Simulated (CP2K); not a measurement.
# NiPt (P4/mmm) in CP2K: notebook

One crystal, NiPt, is run at these levels: PBEsol; tasks: single point.

Everything below comes from runs of CP2K 2026.2. Logs are shortened: lines on timing, memory, paths and dates and some standing lists are left out, and cuts for length are marked.

**1. The crystal as given**

Symmetry: P4/mmm, No. 123, tetragonal system. The conventional cell has a = 2.710 Å, b = 2.710 Å, c = 3.578 Å, α = 90.00°, β = 90.00°, γ = 90.00°. Pt (site symmetry 4/mmm) has 8 Ni at 2.62 Å and 4 Pt at 2.71 Å as nearest neighbours. Around Ni (site symmetry 4/mmm) lie 8 Pt at 2.62 Å and 4 Ni at 2.71 Å.

The cell comes from a database or a generator and needn't be the stable form of this composition.

**2. Single point, PBEsol, collinear spin, antiferromagnetic start**

nipt_scf.inp

```
&GLOBAL
  PROJECT nipt_scf
  RUN_TYPE ENERGY_FORCE
  PRINT_LEVEL LOW
&END GLOBAL
&FORCE_EVAL
  METHOD QS
  STRESS_TENSOR ANALYTICAL
  &DFT
    BASIS_SET_FILE_NAME BASIS_MOLOPT
    POTENTIAL_FILE_NAME GTH_POTENTIALS
    UKS T
    MULTIPLICITY 1
    &MGRID
      CUTOFF 600
      REL_CUTOFF 60
      NGRIDS 5
    &END MGRID
    &QS
      METHOD GPW
      EPS_DEFAULT 1.0E-9
    &END QS
    &KPOINTS
      SCHEME MONKHORST-PACK 4 8 6
      GAMMA_CENTERED T
      SYMMETRY T
      SYMMETRY_BACKEND SPGLIB
    &END KPOINTS
    &SCF
      SCF_GUESS ATOMIC
      EPS_SCF 1.0E-6
      MAX_SCF 150
      ADDED_MOS 26 26
      CHOLESKY OFF
      EPS_EIGVAL 1.0E-7
      &DIAGONALIZATION ON
        ALGORITHM STANDARD
      &END DIAGONALIZATION
      &MIXING ON
        METHOD PULAY_MIXING
        ALPHA 0.4
        BETA 1.5
        NBUFFER 6
      &END MIXING
      &SMEAR ON
        METHOD FERMI_DIRAC
        ELECTRONIC_TEMPERATURE [K] 580.226
      &END SMEAR
    &END SCF
    &XC
      &XC_FUNCTIONAL
        &PBE
          PARAMETRIZATION PBESOL
        &END PBE
      &END XC_FUNCTIONAL
    &END XC
    &PRINT
      &KPOINTS ON
      &END KPOINTS
      &MULLIKEN ON
      &END MULLIKEN
      &MO ON
        ENERGIES T
        OCCUPATION_NUMBERS T
        &EACH
          QS_SCF 0
        &END EACH
        ADD_LAST NUMERIC
      &END MO
    &END PRINT
  &END DFT
  &SUBSYS
    &CELL
      ABC 5.4198795882 2.7099397941 3.5783200000
      ALPHA_BETA_GAMMA 90.0000000000 90.0000000000 90.0000000000
      PERIODIC XYZ
    &END CELL
    &COORD
      SCALED
      Pt  0.0000000000 0.0000000000 0.0000000000
      Pt  0.5000000000 0.0000000000 0.0000000000
      Ni1 0.2500000000 0.5000000000 0.5000000000
      Ni2 0.7500000000 0.5000000000 0.5000000000
    &END COORD
    &KIND Pt
      BASIS_SET DZVP-MOLOPT-SR-GTH-q18
      POTENTIAL GTH-PBE-q18
    &END KIND
    &KIND Ni1
      ELEMENT Ni
      BASIS_SET DZVP-MOLOPT-SR-GTH-q18
      POTENTIAL GTH-PBE-q18
      MAGNETIZATION 1.0
    &END KIND
    &KIND Ni2
      ELEMENT Ni
      BASIS_SET DZVP-MOLOPT-SR-GTH-q18
      POTENTIAL GTH-PBE-q18
      MAGNETIZATION -1.0
    &END KIND
    &PRINT
      &ATOMIC_COORDINATES ON
      &END ATOMIC_COORDINATES
      &CELL ON
      &END CELL
      &SYMMETRY ON
      &END SYMMETRY
    &END PRINT
  &END SUBSYS
  &PRINT
    &FORCES ON
    &END FORCES
    &STRESS_TENSOR ON
    &END STRESS_TENSOR
  &END PRINT
&END FORCE_EVAL
```

Potentials or basis: GTH_POTENTIALS Pt GTH-PBE-q18, Ni GTH-PBE-q18; DZVP-MOLOPT-SR-GTH basis.

Run with:

```sh
$ OMP_NUM_THREADS=1 cp2k.psmp -i nipt_scf.inp -o nipt_scf.out
```

nipt_scf.out:

```text

 CP2K| version string:                                       CP2K version 2026.2
 CP2K| Input file name                                              nipt_scf.inp

 GLOBAL| Force Environment number                                              1
 GLOBAL| Basis set file name                                        BASIS_MOLOPT
 GLOBAL| Potential file name                                      GTH_POTENTIALS
 GLOBAL| MM Potential file name                                     MM_POTENTIAL
 GLOBAL| Coordinate file name                                      __STD_INPUT__
 GLOBAL| Method name                                                        CP2K
 GLOBAL| Project name                                                   nipt_scf
 GLOBAL| Run type                                                   ENERGY_FORCE
 GLOBAL| FFT library                                                       FFTW3
[... 6 lines left out ...]
 GLOBAL| Total number of message passing processes                             1
 GLOBAL| Number of threads for this process                                    1
 GLOBAL| CPU model name                          Intel(R) Xeon(R) Platinum 8488C

 CELL| Volume [angstrom^3]:                                            52.556745
 CELL| Vector a [angstrom]:       5.420     0.000     0.000   |a| =     5.419880
 CELL| Vector b [angstrom]:       0.000     2.710     0.000   |b| =     2.709940
 CELL| Vector c [angstrom]:       0.000     0.000     3.578   |c| =     3.578320
 CELL| Angle (b,c), alpha [degree]:                                    90.000000
 CELL| Angle (a,c), beta  [degree]:                                    90.000000
 CELL| Angle (a,b), gamma [degree]:                                    90.000000
 CELL| Numerically orthorhombic:                                             YES
 CELL| Periodicity                                                           XYZ

 CELL_REF| Volume [angstrom^3]:                                        52.556745
 CELL_REF| Vector a [angstrom     5.420     0.000     0.000   |a| =     5.419880
 CELL_REF| Vector b [angstrom     0.000     2.710     0.000   |b| =     2.709940
 CELL_REF| Vector c [angstrom     0.000     0.000     3.578   |c| =     3.578320
 CELL_REF| Angle (b,c), alpha [degree]:                                90.000000
 CELL_REF| Angle (a,c), beta  [degree]:                                90.000000
 CELL_REF| Angle (a,b), gamma [degree]:                                90.000000
 CELL_REF| Numerically orthorhombic:                                         YES
 CELL_REF| Periodicity                                                       XYZ

[... 8 lines left out ...]
 TOTAL NUMBERS AND MAXIMUM NUMBERS

  Total number of            - Atomic kinds:                                   3
                             - Atoms:                                          4
                             - Shell sets:                                     4
                             - Shells:                                        32
                             - Primitive Cartesian functions:                 24
                             - Cartesian basis functions:                    124
                             - Spherical basis functions:                    104

  Maximum angular momentum of- Orbital basis functions:                        3
                             - Local part of the GTH pseudopotential:          2
                             - Non-local part of the GTH pseudopotential:      5

 MODULE QUICKSTEP: ATOMIC COORDINATES IN ANGSTROM

   Atom Kind Element         X             Y             Z       Z(eff)     Mass
      1    1 Pt   78      0.000000      0.000000      0.000000  18.0000 195.0840
      2    1 Pt   78      2.709940      0.000000      0.000000  18.0000 195.0840
      3    2 Ni   28      1.354970      1.354970      1.789160  18.0000  58.6934
      4    3 Ni   28      4.064910      1.354970      1.789160  18.0000  58.6934

 Crystal Symmetry Information
       International Symbol:                                                Pmmm
       Point Group Symbol:                                                   mmm
       Schoenflies Symbol:                                                 D2h^1
       Number of Symmetry Operations:                                          8

 SCF PARAMETERS         Density guess:                                    ATOMIC
                        --------------------------------------------------------
                        max_scf:                                             150
                        max_scf_history:                                       0
                        max_diis:                                              4
[... 5 lines left out ...]
                        --------------------------------------------------------
                        level_shift [a.u.]:                             0.000000
                        added MOs                                        26   26
                        --------------------------------------------------------
                        Mixing method:                              PULAY_MIXING
[... 18 lines left out ...]
 BRILLOUIN| Symmetry reduction method                                    SPGLIB
 BRILLOUIN| Wavefunction type                                            COMPLEX
 BRILLOUIN| List of Kpoints [2 Pi/Bohr]                                       60
 BRILLOUIN| Number           Weight            X              Y              Z
 BRILLOUIN|     1           0.04167       -0.25000       -0.37500       -0.33333
 BRILLOUIN|     2           0.04167       -0.25000       -0.37500       -0.16667
 BRILLOUIN|     3           0.02083       -0.25000       -0.37500        0.00000
 BRILLOUIN|     4           0.02083       -0.25000       -0.37500        0.50000
 BRILLOUIN|     5           0.04167       -0.25000       -0.25000       -0.33333
 BRILLOUIN|     6           0.04167       -0.25000       -0.25000       -0.16667
[... 32 lines left out ...]
 BRILLOUIN|    39           0.00521        0.00000        0.50000        0.00000
 BRILLOUIN|    40           0.00521        0.00000        0.50000        0.50000
 [... further k-points ...]
 *******************************************************************************

 Extrapolation method: initial_guess

 Spin 1

 Number of electrons:                                                         36
 Number of occupied orbitals:                                                 36
 Number of molecular orbitals:                                                62

 Spin 2

 Number of electrons:                                                         36
 Number of occupied orbitals:                                                 36
 Number of molecular orbitals:                                                62

 Number of orbital functions:                                                104
 Number of independent orbital functions:                                    104

 SCF WAVEFUNCTION OPTIMIZATION

  Step     Update method      Time    Convergence         Total energy    Change
  ------------------------------------------------------------------------------
     1 NoMix/Diag. 0.40E+00    4.5     0.75331324      -579.6147922652 -5.80E+02
     2 Pulay/Diag. 0.40E+00    5.2     0.37767494      -574.7196079405  4.90E+00
     3 Pulay/Diag. 0.40E+00    5.2     0.16325450      -588.5799544060 -1.39E+01
     4 Pulay/Diag. 0.40E+00    5.3     0.05101204      -578.6810413527  9.90E+00
     5 Pulay/Diag. 0.40E+00    5.6     0.01234740      -578.5263903222  1.55E-01
     6 Pulay/Diag. 0.40E+00    5.4     0.02878298      -578.4136503571  1.13E-01
     7 Pulay/Diag. 0.40E+00    5.3     0.01205218      -578.3059573243  1.08E-01
     8 Pulay/Diag. 0.40E+00    5.3     0.02407635      -578.3425473063 -3.66E-02
     9 Pulay/Diag. 0.40E+00    5.4     0.00648645      -578.4122742876 -6.97E-02
    10 Pulay/Diag. 0.40E+00    5.3     0.01743301      -578.4295141819 -1.72E-02
    11 Pulay/Diag. 0.40E+00    5.3     0.03390632      -578.3602911746  6.92E-02
[... 72 lines left out ...]
    84 Pulay/Diag. 0.40E+00    6.0     0.00000193      -578.3578400380  1.19E-06
    85 Pulay/Diag. 0.40E+00    5.9     0.00000516      -578.3578305781  9.46E-06
    86 Pulay/Diag. 0.40E+00    5.8     0.00000243      -578.3578367226 -6.14E-06
    87 Pulay/Diag. 0.40E+00    6.1     0.00000222      -578.3578355685  1.15E-06
    88 Pulay/Diag. 0.40E+00    5.9     0.00000161      -578.3578364329 -8.64E-07
    89 Pulay/Diag. 0.40E+00    6.1     0.00000680      -578.3578359016  5.31E-07
    90 Pulay/Diag. 0.40E+00    6.1     0.00000187      -578.3578359954 -9.38E-08
    91 Pulay/Diag. 0.40E+00    6.0     0.00000209      -578.3578359584  3.70E-08
    92 Pulay/Diag. 0.40E+00    5.9     0.00000130      -578.3578359702 -1.18E-08
    93 Pulay/Diag. 0.40E+00    6.0     0.00000050      -578.3578359717 -1.50E-09

  *** SCF run converged in    93 steps ***

  Electronic density on regular grids:        -71.9999999780        0.0000000220
  Core density on regular grids:               71.9999999720       -0.0000000280
  Total charge density on r-space grids:       -0.0000000060
  Total charge density g-space grids:          -0.0000000060

  Overlap energy of the core charge distribution:               0.00000000011218
  Self energy of the core charge distribution:               -887.87320748029776
  Core Hamiltonian energy:                                    226.87088372424577
  Hartree energy:                                             139.23282489140917
  Exchange-correlation energy:                                -56.58586019646037
  Electronic entropic energy:                                  -0.00247691074254
  Fermi energy:                                                 0.52679576050030

  Total energy:                                              -578.35783597173418
  Total energy (extrapolated to T->0):                       -578.35659751636285

 MO| ALPHA EIGENVALUES AND OCCUPATION NUMBERS FOR K POINT 1
 MO|
 MO|  Index      Eigenvalue [a.u.]        Eigenvalue [eV]             Occupation
 MO|      1              -3.346248             -91.056040               1.000000
 MO|      2              -3.346168             -91.053854               1.000000
 MO|      3              -3.077779             -83.750616               1.000000
 MO|      4              -3.077416             -83.740749               1.000000
 MO|      5              -1.756066             -47.784983               1.000000
 MO|      6              -1.755935             -47.781432               1.000000
[... 938 lines left out ...]
 MO|     61               1.743671              47.447690               0.000000
 MO|     62               1.775530              48.314633               0.000000
 MO| Sum:                                                              35.996239
 MO| E(Fermi):            0.526796 a.u.         14.334842 eV

 [... the levels of further k-points ...]

  Integrated spin density:                                          0.0000017779
  Integrated absolute spin density:                                 0.0000034892

 !-----------------------------------------------------------------------------!
                     Mulliken Population Analysis

 #  Atom  Element  Kind  Atomic population (alpha,beta) Net charge  Spin moment
       1     Pt       1         8.903223     8.903223     0.193554     0.000000
       2     Pt       1         8.903223     8.903223     0.193555     0.000000
       3     Ni       2         9.096777     9.096778    -0.193554    -0.000001
       4     Ni       3         9.096778     9.096776    -0.193554     0.000002
 # Total charge and spin       36.000001    35.999999    -0.000000     0.000002

 !-----------------------------------------------------------------------------!

 ENERGY| Total FORCE_EVAL ( QS ) energy [hartree]           -578.357835967615756

 FORCES| Atomic forces [hartree/bohr]
 FORCES|   Atom     x               y               z               |f|
 FORCES|      1  9.30897989E-09  9.95176535E-09  9.81629624E-09   1.67944756E-08
 FORCES|      2 -1.04328922E-08  9.90438336E-09  9.90989048E-09   1.74684853E-08
 FORCES|      3  9.48711384E-08 -5.08392766E-08  5.54788633E-08   1.21091161E-07
 FORCES|      4 -9.21388921E-08 -5.08641894E-08  5.54322195E-08   1.18951554E-07
 FORCES| Sum     1.60833397E-09 -8.18473173E-08  1.30637270E-07
 FORCES| Total atomic force                                       1.54167656E-07

 STRESS| Analytical stress tensor [bar]
 STRESS|                        x                   y                   z
 STRESS|      x       -5.00957687113E+04  -3.40667822811E-05   1.61887249816E-04
 STRESS|      y       -3.40667822811E-05  -5.00957217579E+04  -2.17063643645E-02
 STRESS|      z        1.61887249816E-04  -2.17063643645E-02  -6.84215132125E+04
 STRESS| 1/3 Trace                                            -5.62043345606E+04
 STRESS| Determinant                                          -1.71709513645E+14

 STRESS| Eigenvectors and eigenvalues of the analytical stress tensor [bar]
 STRESS|                        1                   2                   3
 STRESS| Eigenvalues  -6.84215132125E+04  -5.00957687114E+04  -5.00957217579E+04
 STRESS|      x          -0.000000008834      0.999999736793     -0.000725543371
 STRESS|      y           0.000001184471      0.000725543371      0.999999736793
 STRESS|      z           0.999999999999      0.000000007974     -0.000001184477
```

It took 10 min on 1 thread of Intel Xeon Platinum 8488C (Sapphire Rapids), shared host; peak memory 0.64 GiB.

What came out:

```yaml
Free_energy: -15737.9171 eV
Pressure: -5.6 GPa
Band_gap_on_the_k_mesh: none (metal or under the smearing width)
Net_moment: 0.00 μB per cell
Absolute_moment: 0.00 μB per cell
Mulliken_charges: Pt +0.19; Ni -0.19 e
```

Caveat: Mulliken charges move with the basis; the potentials were made for another functional, which shifts forces and pressure; the basis of atomic orbitals isn't converged, which shifts pressures, moduli and gaps. Spin-orbit coupling is left out, which matters for the levels of Pt.

(Continued in part 2 of 3.)
